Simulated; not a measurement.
**Li₃P: input, output and frames of a trajectory**

Computed with DFT PBE, scalar-relativistic, plane waves, PAW. Cutoff 420 eV, shifted (0.5, 0.5, 0.5 steps) 4×2×2 k-points, Fermi–Dirac smearing of 0.069 eV. The mesh is coarse. No spin polarisation.

16 atoms, starting at 1.02 times the perfect crystal's volume (space group P6_3/mmc, the cell as given, not relaxed at this level); Langevin thermostat at 800 K (friction 0.05 fs⁻¹), fixed cell; 58 steps of 1.5 fs. The run is short and not equilibrated.

The run converged.

Command:
```bash
dft run input.yaml --threads 4 --pin off --max-ram 5120MiB --backend cpu --events-out ev --progress --plain --runs-dir out
```

Input:
```yaml
crystal:
  lattice:
    - [-2.1461191108, -3.717187339, 0.0]
    - [-6.4383573324, 3.717187339, 0.0]
    - [0.0, 0.0, -7.6291935158]
  atoms:
    - { symbol: Li, position: [0.5, 0.5, 0.75] }
    - { symbol: Li, position: [0.0, 0.0, 0.75] }
    - { symbol: Li, position: [0.5, 0.5, 0.25] }
    - { symbol: Li, position: [0.0, 0.0, 0.25] }
    - { symbol: Li, position: [0.0, 0.6666666667, 0.417] }
    - { symbol: Li, position: [0.5, 0.1666666667, 0.417] }
    - { symbol: Li, position: [0.0, 0.3333333333, 0.917] }
    - { symbol: Li, position: [0.5, 0.8333333333, 0.917] }
    - { symbol: Li, position: [0.0, 0.6666666667, 0.083] }
    - { symbol: Li, position: [0.5, 0.1666666667, 0.083] }
    - { symbol: Li, position: [0.0, 0.3333333333, 0.583] }
    - { symbol: Li, position: [0.5, 0.8333333333, 0.583] }
    - { symbol: P, position: [0.0, 0.6666666667, 0.75] }
    - { symbol: P, position: [0.5, 0.1666666667, 0.75] }
    - { symbol: P, position: [0.0, 0.3333333333, 0.25] }
    - { symbol: P, position: [0.5, 0.8333333333, 0.25] }
basis:
  ecutwfc: 420
kpoints:
  mp_grid: { grid: [4, 2, 2], shift: [0.5, 0.5, 0.5] }
hamiltonian:
  xc: pbe
scf:
  occupations: { method: fermi_dirac, width: 0.0689 }
  lower_state_search: "off"
  convergence: { dr2_threshold: 1.0e-07 }
output:
  forces: true
  stress: true
md:
  timestep: 1.5
  n_steps: 58
  ensemble: nvt_langevin
  temperature: 800.0
  initial_velocities: maxwell_boltzmann
  seed: 2848
  friction: 0.05
```

Output (its end):
```
...
md step    58: t =    87.00 fs T =   463.9 K  F+E_penalty+E_count = -5488.62728907 eV  E_kin = 0.959478 eV  P_inst = 1.2203 GPa (6 SCF iters)
SCF converged after 6 iterations
Free energy (F): -5488.627289 eV
Harris-Foulkes:  -5488.627289 eV  (|F-HF|=1.62e-9)
Internal energy: -5488.627277 eV  (E = F + TS)
E sigma→0 (E₀):  -5488.627283 eV
Entropy (-TS):   -0.000012 eV (-0.001 meV/atom)
Fermi energy:    3.681079 eV
--- Per-component energies (eV) ---
  E_band       = -1026.985010
  E_kinetic    = 547.628632
  E_local      = -1745.035210  (includes V_loc(G=0)·N_el)
  E_nonlocal   = -261.817291
  E_hartree    = 514.379467
  E_xc         = -378.276329
  E_vxc        = -413.673456  (∫ρ·V_xc dr)
  E_paw        = -2530.111017  (= ΣΔE_a)
  E_vpaw       = -182.846780  (= ΣTr[D̂ρ^β])
  E_aug_tail   = 0.000191  (compensation charges beyond the density's cutoff)
  E_ewald      = -1635.395719
  E_smearing   = -0.000012  (= −TS)
  E_closure    = 0.000000  (closes the sum)
  Σ components = -5488.627289   (vs F -5488.627289, Δ=0.00e0)
--- Forces (eV/Å), atoms counted from 1 ---
  atom   1  Li    -1.32096549     0.58243943    -0.34880364
  atom   2  Li     0.39333176    -0.18610190    -0.14028270
  atom   3  Li     0.84179220    -0.50270102    -0.20322771
  atom   4  Li     0.55010757     0.96270763    -0.29523957
  atom   5  Li     0.00486889     0.12083632    -0.29790983
  atom   6  Li     0.27808632     0.06301285    -0.36357774
  atom   7  Li     0.24949772     0.13717193     0.70019570
  atom   8  Li     0.27573248    -0.16170550     0.27968374
  atom   9  Li    -0.55576603     0.26120537    -0.43839127
  atom  10  Li    -0.57369053    -0.26968242     0.08025089
  atom  11  Li     0.52976312     0.12503334    -1.33545693
  atom  12  Li     0.10391395    -0.30341508     0.19729339
  atom  13  P     -0.67074250    -0.20752505     0.29600188
  atom  14  P      1.06511633     0.10866942    -0.57619038
  atom  15  P      0.28012816    -0.61176479     2.20357015
  atom  16  P     -1.45117215    -0.11815477     0.24208372
  max |Σ_I F_I| component: 2.58e-5 eV/Å
--- Stress (GPa, compression-positive) ---
        0.539727      -0.554349       0.971689
       -0.554349       1.580790      -0.315467
        0.971688      -0.315468       0.277567
  P = ⅓ Tr σ = 0.7994 GPa (7.994 kbar)
--- MD trajectory: 58 steps, t = 0.0 → 87.0 fs ---
  final state: T = 463.9 K   F+E_penalty+E_count = -5488.62728907 eV   E_kin = 0.959478 eV
```

Frames along the run (Å, eV/Å; dE is the potential energy from the first frame):

```xyz
16
Lattice="-2.146 -3.717 0.000 -6.438 3.717 0.000 0.000 0.000 -7.629" Properties=species:S:1:pos:R:3:forces:R:3 pbc="T T T" time_fs=0.00 dE_eV=0.0000 T_K=750
Li   -4.292    0.000   -5.722    0.004   -0.002    0.000
Li    0.000    0.000   -5.722    0.004   -0.002    0.000
Li   -4.292    0.000   -1.907   -0.004    0.002    0.000
Li    0.000    0.000   -1.907   -0.004    0.002    0.000
Li   -4.292    2.478   -3.181   -0.002    0.001    0.013
Li   -2.146   -1.239   -3.181   -0.002    0.001    0.013
Li   -2.146    1.239   -6.996    0.002   -0.001    0.013
Li   -6.438    1.239   -6.996    0.002   -0.001    0.013
Li   -4.292    2.478   -0.633   -0.002    0.001   -0.013
Li   -2.146   -1.239   -0.633   -0.002    0.001   -0.013
Li   -2.146    1.239   -4.448    0.002   -0.001   -0.013
Li   -6.438    1.239   -4.448    0.002   -0.001   -0.013
P    -4.292    2.478   -5.722   -0.008    0.005    0.000
P    -2.146   -1.239   -5.722   -0.008    0.005    0.000
P    -2.146    1.239   -1.907    0.008   -0.005    0.000
P    -6.438    1.239   -1.907    0.008   -0.005    0.000
16
Lattice="-2.146 -3.717 0.000 -6.438 3.717 0.000 0.000 0.000 -7.629" Properties=species:S:1:pos:R:3:forces:R:3 pbc="T T T" time_fs=6.00 dE_eV=0.1521 T_K=539
Li   -4.296    0.030   -5.741    0.097   -0.204    0.049
Li    0.003    0.070   -5.691    0.039   -0.399   -0.055
Li   -4.226   -0.009   -1.956   -0.448   -0.028    0.122
Li   -0.010    0.037   -1.859    0.061   -0.112   -0.153
Li   -4.212    2.403   -3.203   -0.187    0.156    0.178
Li   -2.146   -1.164   -3.248    0.092   -0.202    0.283
Li   -2.122    1.267   -7.034   -0.075   -0.042    0.041
Li   -6.415    1.216   -6.926   -0.075    0.089   -0.326
Li   -4.374    2.478   -0.580    0.083    0.027   -0.242
Li   -2.142   -1.278   -0.663    0.090    0.079    0.013
Li   -2.099    1.167   -4.497   -0.058    0.198    0.086
Li   -6.470    1.218   -4.517    0.077    0.063    0.413
P    -4.289    2.464   -5.691   -0.006    0.123   -0.170
P    -2.120   -1.256   -5.703   -0.115    0.264   -0.259
P    -2.163    1.214   -1.911    0.125    0.181   -0.111
P    -6.480    1.282   -1.918    0.300   -0.192    0.130
16
Lattice="-2.146 -3.717 0.000 -6.438 3.717 0.000 0.000 0.000 -7.629" Properties=species:S:1:pos:R:3:forces:R:3 pbc="T T T" time_fs=13.50 dE_eV=0.4823 T_K=377
Li   -4.260    0.093   -5.787    0.004   -0.529    0.169
Li    0.092    0.056   -5.679   -0.334   -0.470   -0.128
Li   -4.171   -0.015   -1.943   -0.754   -0.050    0.160
Li   -0.061    0.076   -1.792    0.368   -0.232   -0.276
Li   -4.076    2.331   -3.151   -0.499    0.318   -0.054
Li   -2.177   -1.113   -3.306    0.165   -0.326    0.440
Li   -2.122    1.285   -6.997    0.039   -0.041   -0.124
Li   -6.381    1.155   -6.870   -0.133    0.253   -0.548
Li   -4.355    2.464   -0.563   -0.044    0.074   -0.287
Li   -2.107   -1.274   -0.757    0.065    0.069    0.304
Li   -2.043    1.109   -4.534   -0.058    0.348    0.140
Li   -6.556    1.176   -4.501    0.302    0.139    0.571
P    -4.291    2.455   -5.675    0.258    0.235   -0.178
P    -2.117   -1.269   -5.701   -0.065    0.303   -0.443
P    -2.173    1.207   -1.917    0.217    0.315   -0.037
P    -6.512    1.331   -1.934    0.469   -0.406    0.290
16
Lattice="-2.146 -3.717 0.000 -6.438 3.717 0.000 0.000 0.000 -7.629" Properties=species:S:1:pos:R:3:forces:R:3 pbc="T T T" time_fs=19.50 dE_eV=0.7099 T_K=485
Li   -4.227    0.142   -5.806   -0.089   -0.820    0.223
Li    0.128    0.011   -5.636   -0.463   -0.393   -0.213
Li   -4.208    0.002   -1.953   -0.613   -0.111    0.199
Li   -0.081    0.062   -1.784    0.542   -0.067   -0.277
Li   -3.965    2.298   -3.126   -0.777    0.445   -0.305
Li   -2.146   -1.079   -3.312    0.055   -0.435    0.451
Li   -2.115    1.282   -6.927    0.124    0.014   -0.331
Li   -6.364    1.106   -6.906   -0.202    0.300   -0.432
Li   -4.360    2.425   -0.550   -0.046    0.105   -0.334
Li   -2.049   -1.229   -0.818   -0.151   -0.031    0.506
Li   -2.011    1.057   -4.513   -0.024    0.483    0.101
Li   -6.593    1.171   -4.494    0.421    0.116    0.534
P    -4.272    2.443   -5.689    0.312    0.409   -0.066
P    -2.135   -1.288   -5.693    0.073    0.267   -0.457
P    -2.178    1.203   -1.932    0.304    0.252    0.159
P    -6.523    1.348   -1.930    0.534   -0.533    0.242
16
Lattice="-2.146 -3.717 0.000 -6.438 3.717 0.000 0.000 0.000 -7.629" Properties=species:S:1:pos:R:3:forces:R:3 pbc="T T T" time_fs=27.00 dE_eV=0.8208 T_K=412
Li   -4.190    0.082   -5.788   -0.271   -0.629    0.216
Li    0.103   -0.029   -5.599   -0.329   -0.535   -0.258
Li   -4.315   -0.008   -1.936   -0.069    0.030    0.213
Li   -0.084    0.050   -1.786    0.528    0.056   -0.288
Li   -3.889    2.316   -3.081   -1.024    0.402   -0.578
Li   -2.116   -1.082   -3.301   -0.124   -0.509    0.442
Li   -2.121    1.287   -6.875    0.119   -0.002   -0.480
Li   -6.370    1.039   -6.973   -0.230    0.259   -0.011
Li   -4.474    2.359   -0.543    0.151    0.137   -0.266
Li   -2.024   -1.261   -0.824   -0.300    0.067    0.552
Li   -2.060    0.976   -4.477    0.077    0.626   -0.034
Li   -6.635    1.141   -4.398    0.500    0.054    0.058
P    -4.251    2.422   -5.695    0.231    0.275   -0.016
P    -2.138   -1.369   -5.696    0.091    0.471   -0.343
P    -2.165    1.208   -1.965    0.186   -0.049    0.428
P    -6.519    1.363   -1.941    0.463   -0.652    0.364
16
Lattice="-2.146 -3.717 0.000 -6.438 3.717 0.000 0.000 0.000 -7.629" Properties=species:S:1:pos:R:3:forces:R:3 pbc="T T T" time_fs=33.00 dE_eV=0.8901 T_K=483
Li   -4.210    0.036   -5.816   -0.260   -0.401    0.227
Li    0.048   -0.079   -5.576   -0.208   -0.562   -0.248
Li   -4.352   -0.025   -1.932    0.136    0.095    0.235
Li   -0.097    0.032   -1.806    0.541    0.126   -0.269
Li   -3.890    2.301   -3.051   -1.076    0.396   -0.688
Li   -2.147   -1.124   -3.281   -0.153   -0.438    0.382
Li   -2.107    1.266   -6.830    0.043   -0.031   -0.638
Li   -6.348    1.046   -6.980   -0.317    0.182    0.120
Li   -4.481    2.325   -0.575    0.222    0.222   -0.065
Li   -2.010   -1.357   -0.795   -0.378    0.251    0.552
Li   -2.155    0.950   -4.482    0.169    0.583    0.050
Li   -6.661    1.100   -4.335    0.459    0.023   -0.187
P    -4.252    2.449   -5.692    0.227   -0.092   -0.039
P    -2.168   -1.447   -5.698    0.119    0.705   -0.216
P    -2.151    1.219   -1.961    0.070   -0.201    0.424
P    -6.499    1.388   -1.933    0.406   -0.857    0.359
16
Lattice="-2.146 -3.717 0.000 -6.438 3.717 0.000 0.000 0.000 -7.629" Properties=species:S:1:pos:R:3:forces:R:3 pbc="T T T" time_fs=40.50 dE_eV=0.9154 T_K=780
Li   -4.257    0.023   -5.754   -0.135   -0.358    0.109
Li   -0.065   -0.134   -5.569    0.066   -0.594   -0.141
Li   -4.354    0.022   -1.875    0.197   -0.219    0.129
Li   -0.076    0.011   -1.833    0.429   -0.005   -0.234
Li   -3.946    2.244   -3.041   -0.921    0.551   -0.656
Li   -2.184   -1.212   -3.215   -0.177   -0.157    0.060
Li   -2.067    1.283   -6.815   -0.122   -0.146   -0.661
Li   -6.375    0.997   -6.975   -0.235    0.304    0.207
Li   -4.342    2.310   -0.614   -0.006    0.215    0.201
Li   -2.029   -1.514   -0.768   -0.307    0.529    0.633
Li   -2.306    1.010   -4.482    0.445    0.314    0.089
Li   -6.636    1.092   -4.207    0.271   -0.099   -0.765
P    -4.256    2.463   -5.690    0.153   -0.287    0.036
P    -2.184   -1.534   -5.691    0.040    0.986   -0.052
P    -2.120    1.236   -1.970   -0.082   -0.145    0.460
P    -6.464    1.388   -1.912    0.386   -0.889    0.585
16
Lattice="-2.146 -3.717 0.000 -6.438 3.717 0.000 0.000 0.000 -7.629" Properties=species:S:1:pos:R:3:forces:R:3 pbc="T T T" time_fs=46.50 dE_eV=0.9448 T_K=720
Li   -4.267   -0.003   -5.663   -0.154   -0.377   -0.066
Li   -0.096   -0.137   -5.530    0.086   -0.734   -0.099
Li   -4.324    0.010   -1.806    0.167   -0.201    0.008
Li   -0.074    0.054   -1.863    0.480   -0.509   -0.221
Li   -4.015    2.252   -3.054   -0.724    0.489   -0.370
Li   -2.214   -1.241   -3.156   -0.070   -0.065   -0.174
Li   -2.048    1.274   -6.861   -0.084   -0.183   -0.463
Li   -6.410    0.930   -6.977   -0.145    0.407    0.261
Li   -4.224    2.261   -0.578   -0.227    0.244    0.126
Li   -2.032   -1.593   -0.714   -0.152    0.649    0.604
Li   -2.425    1.027   -4.510    0.747    0.239    0.193
Li   -6.575    1.029   -4.159    0.118    0.028   -0.921
P    -4.247    2.458   -5.659    0.072   -0.394    0.005
P    -2.168   -1.572   -5.674   -0.096    1.124   -0.067
P    -2.099    1.259   -1.991   -0.294   -0.166    0.509
P    -6.432    1.343   -1.889    0.276   -0.551    0.675
16
Lattice="-2.146 -3.717 0.000 -6.438 3.717 0.000 0.000 0.000 -7.629" Properties=species:S:1:pos:R:3:forces:R:3 pbc="T T T" time_fs=54.00 dE_eV=0.9786 T_K=729
Li   -4.248   -0.120   -5.542   -0.209   -0.083   -0.271
Li   -0.144   -0.141   -5.514    0.182   -0.735   -0.038
Li   -4.272   -0.072   -1.712    0.089    0.237   -0.045
Li   -0.081    0.065   -1.847    0.517   -0.553   -0.213
Li   -4.111    2.267   -3.032   -0.545    0.353   -0.112
Li   -2.247   -1.229   -3.094    0.062   -0.050   -0.329
Li   -2.061    1.252   -6.905    0.045   -0.185   -0.355
Li   -6.479    0.843   -6.968    0.065    0.534    0.304
Li   -4.149    2.279   -0.479   -0.402    0.049   -0.295
Li   -1.941   -1.557   -0.617   -0.196    0.498    0.386
Li   -2.529    1.082   -4.559    1.032    0.080    0.465
Li   -6.521    0.961   -4.160   -0.003    0.177   -0.755
P    -4.218    2.441   -5.668   -0.273   -0.492    0.226
P    -2.160   -1.575   -5.644   -0.159    0.989   -0.168
P    -2.110    1.294   -2.031   -0.194   -0.538    0.656
P    -6.377    1.272   -1.849   -0.009   -0.280    0.543
16
Lattice="-2.146 -3.717 0.000 -6.438 3.717 0.000 0.000 0.000 -7.629" Properties=species:S:1:pos:R:3:forces:R:3 pbc="T T T" time_fs=60.00 dE_eV=1.0634 T_K=634
Li   -4.184   -0.189   -5.512   -0.307    0.141   -0.305
Li   -0.276   -0.164   -5.479    0.617   -0.480   -0.008
Li   -4.268   -0.131   -1.641    0.132    0.495   -0.086
Li   -0.069    0.046   -1.814    0.474   -0.353   -0.220
Li   -4.189    2.277   -3.031   -0.339    0.259    0.016
Li   -2.244   -1.280   -3.040    0.079    0.067   -0.326
Li   -2.036    1.265   -6.954    0.027   -0.121   -0.278
Li   -6.483    0.887   -6.926    0.193    0.291    0.280
Li   -4.171    2.253   -0.409   -0.380    0.073   -0.613
Li   -1.794   -1.516   -0.523   -0.406    0.406    0.173
Li   -2.546    1.105   -4.545    1.018    0.039    0.527
Li   -6.517    0.950   -4.214    0.007    0.159   -0.455
P    -4.168    2.452   -5.692   -0.507   -0.542    0.476
P    -2.143   -1.591   -5.609   -0.259    0.664   -0.239
P    -2.128    1.310   -2.038   -0.091   -0.912    0.692
P    -6.332    1.247   -1.829   -0.258   -0.185    0.365
16
Lattice="-2.146 -3.717 0.000 -6.438 3.717 0.000 0.000 0.000 -7.629" Properties=species:S:1:pos:R:3:forces:R:3 pbc="T T T" time_fs=67.50 dE_eV=1.2494 T_K=445
Li   -4.132   -0.213   -5.501   -0.377    0.222   -0.309
Li   -0.402   -0.231   -5.415    1.309    0.252    0.006
Li   -4.303   -0.173   -1.629    0.260    0.708   -0.064
Li   -0.074   -0.042   -1.828    0.427    0.083   -0.185
Li   -4.209    2.327   -2.997   -0.309    0.174   -0.092
Li   -2.266   -1.375   -3.002    0.108    0.165   -0.286
Li   -1.977    1.276   -6.995   -0.078   -0.050   -0.097
Li   -6.474    0.958   -6.914    0.323   -0.074    0.360
Li   -4.174    2.204   -0.384   -0.352    0.130   -0.622
Li   -1.689   -1.483   -0.452   -0.609    0.310    0.034
Li   -2.514    1.071   -4.452    0.756    0.177    0.225
Li   -6.503    0.956   -4.282    0.061    0.103   -0.178
P    -4.128    2.452   -5.699   -0.502   -0.555    0.613
P    -2.114   -1.599   -5.560   -0.708   -0.070   -0.367
P    -2.180    1.316   -2.035    0.202   -1.311    0.842
P    -6.297    1.243   -1.802   -0.511   -0.264    0.121
16
Lattice="-2.146 -3.717 0.000 -6.438 3.717 0.000 0.000 0.000 -7.629" Properties=species:S:1:pos:R:3:forces:R:3 pbc="T T T" time_fs=73.50 dE_eV=1.3301 T_K=570
Li   -4.049   -0.236   -5.522   -0.642    0.249   -0.332
Li   -0.382   -0.251   -5.386    1.134    0.237   -0.038
Li   -4.324   -0.115   -1.630    0.418    0.208   -0.104
Li   -0.119   -0.120   -1.848    0.524    0.421   -0.229
Li   -4.213    2.381   -2.932   -0.270    0.180   -0.293
Li   -2.319   -1.432   -3.002    0.211    0.197   -0.286
Li   -1.969    1.244   -7.057   -0.068    0.038    0.138
Li   -6.449    0.934   -6.884    0.279   -0.055    0.230
Li   -4.197    2.188   -0.401   -0.291    0.202   -0.415
Li   -1.641   -1.446   -0.446   -0.678    0.121    0.124
Li   -2.520    1.046   -4.349    0.658    0.234   -0.261
Li   -6.456    0.999   -4.340    0.098   -0.001    0.013
P    -4.092    2.446   -5.699   -0.486   -0.587    0.604
P    -2.129   -1.622   -5.530   -0.316   -0.074   -0.496
P    -2.188    1.293   -2.052    0.171   -1.039    1.261
P    -6.268    1.240   -1.796   -0.742   -0.330    0.084
16
Lattice="-2.146 -3.717 0.000 -6.438 3.717 0.000 0.000 0.000 -7.629" Properties=species:S:1:pos:R:3:forces:R:3 pbc="T T T" time_fs=81.00 dE_eV=1.6287 T_K=526
Li   -3.958   -0.262   -5.525   -1.106    0.387   -0.382
Li   -0.293   -0.243   -5.396    0.658    0.075   -0.111
Li   -4.325   -0.022   -1.642    0.505   -0.335   -0.139
Li   -0.155   -0.221   -1.876    0.546    0.997   -0.319
Li   -4.226    2.423   -2.912   -0.204    0.279   -0.413
Li   -2.370   -1.420   -2.986    0.262    0.084   -0.330
Li   -2.050    1.218   -7.152    0.158    0.074    0.487
Li   -6.410    0.963   -6.870    0.290   -0.127    0.130
Li   -4.155    2.218   -0.433   -0.412    0.307   -0.268
Li   -1.621   -1.404   -0.439   -0.728   -0.089    0.220
Li   -2.542    1.041   -4.232    0.606    0.188   -1.075
Li   -6.372    1.108   -4.399    0.069   -0.212    0.161
P    -4.067    2.420   -5.698   -0.524   -0.428    0.499
P    -2.165   -1.626   -5.510    0.523    0.006   -0.559
P    -2.217    1.265   -2.072    0.326   -0.696    1.888
P    -6.235    1.252   -1.820   -0.968   -0.511    0.209
16
Lattice="-2.146 -3.717 0.000 -6.438 3.717 0.000 0.000 0.000 -7.629" Properties=species:S:1:pos:R:3:forces:R:3 pbc="T T T" time_fs=87.00 dE_eV=1.8371 T_K=464
Li   -3.939   -0.274   -5.534   -1.321    0.582   -0.349
Li   -0.234   -0.213   -5.415    0.393   -0.186   -0.140
Li   -4.362   -0.002   -1.616    0.842   -0.503   -0.203
Li   -0.171   -0.241   -1.869    0.550    0.963   -0.295
Li   -4.279    2.483   -2.957    0.005    0.121   -0.298
Li   -2.397   -1.396   -2.967    0.278    0.063   -0.364
Li   -2.088    1.179   -7.213    0.249    0.137    0.700
Li   -6.385    0.992   -6.948    0.276   -0.162    0.280
Li   -4.095    2.260   -0.414   -0.556    0.261   -0.438
Li   -1.704   -1.340   -0.404   -0.574   -0.270    0.080
Li   -2.515    1.061   -4.218    0.530    0.125   -1.335
Li   -6.375    1.161   -4.449    0.104   -0.303    0.197
P    -4.047    2.393   -5.678   -0.671   -0.208    0.296
P    -2.209   -1.626   -5.501    1.065    0.109   -0.576
P    -2.230    1.251   -2.090    0.280   -0.612    2.204
P    -6.199    1.227   -1.840   -1.451   -0.118    0.242
```

Wall-clock times with 16 atoms in the input: PBE single point, 2 s; PBE dynamics run, 75 s. They ran on 4 threads (processor not recorded). Each time covers all that its run computed. The program was a development build.
